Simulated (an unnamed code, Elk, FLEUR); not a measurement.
**AlAu: programs and potentials compared**

```
CELL_PARAMETERS angstrom
3.22394 0.00000 0.00000
0.00000 3.22394 0.00000
0.00000 0.00000 3.22394
ATOMIC_POSITIONS crystal
Au 0.50000 0.50000 0.50000
Al 0.00000 0.00000 0.00000
```

The cell comes from a database or a generator and needn't be the stable form of this composition.

Alike in all runs: task band structure; functional LDA; k mesh 8 × 8 × 8; occupations fermi-dirac, width 0.05 eV; no spin polarisation; no spin-orbit coupling. LDA stands for any of its common fits.

```tsv
program and potentials	plane-wave cutoff (eV)	notes	band gap (eV)
Elk, all-electron APW+lo	-	-	no gap
FLEUR, all-electron, FLAPW	-	-	no gap
unnamed code, all-electron LAPW, scalar-relativistic	-	-	no gap
```

None finds a gap.

The functional is the same throughout but for its coding, so the spread measures potentials, basis and numerics; runs on potential files found faulty are left out.

Cost: 3 timed runs behind this (inputs of 2 atoms) needed 16 to 28 s of wall time each, on 1 to 2 threads of Arm Neoverse V2 or Intel Xeon at 2.5 GHz (Skylake/Cascade Lake). The hosts were shared, and the unnamed code was a development build.
